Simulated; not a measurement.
## LaTe: the effect of functional

Crystal: LaTe.

```
La Te
1.0
     0.00000    3.21800    3.21800
     3.21800    0.00000    3.21800
     3.21800    3.21800    0.00000
La Te
1 1
Direct
  0.00000 0.00000 0.00000
  0.50000 0.50000 0.50000
```

Alike in all runs:

* Program: an electronic-structure code
* Task: projected density of states
* Potentials or basis: built-in PAW
* k mesh: 4 × 4 × 4
* Occupations: fermi-dirac, width 0.05 eV
* Spin: no spin polarisation

| functional | cutoff | pressure (GPa) |
| --- | --- | --- |
| LDA | 420 eV (not typed: the program's choice for these potentials) | ? |
| PBEsol | 420 eV (not typed: the program's choice for these potentials) | -1.3 |
| r2SCAN | 500 eV (not typed: the program's choice for these potentials) | 1.6 |
| HSE06 | 420 eV (not typed: the program's choice for these potentials) | 0.5 |
| PBE0 | 420 eV (not typed: the program's choice for these potentials) | 0.5 |
| r2SCAN0 | 500 eV (not typed: the program's choice for these potentials) | 1.0 |

What does the run with functional LDA give?

Pressure -2.6 GPa.

Caveats: all runs use coarse meshes; the PAW data sets come from PBE, with cores solved anew for the run's functional, which leaves a small shift of forces and pressure; the density of states is complete only up to the lowest level of the last band computed; the magnetic or orbital state may not be the lowest (some runs); the thresholds are loose for stress (some runs).

Time and hardware: 6 timed runs behind this (inputs of 2 atoms) took 1.3 to 29 s of wall time each (median 11 s), on 2 threads of AMD EPYC 7R43 (Zen 3). Launch command: `dft run input.yaml --threads 2 --pin off --max-ram 5632MiB --backend cpu --events-out ev --progress --plain --runs-dir out`. The hosts were shared with other jobs. The program was a development build.
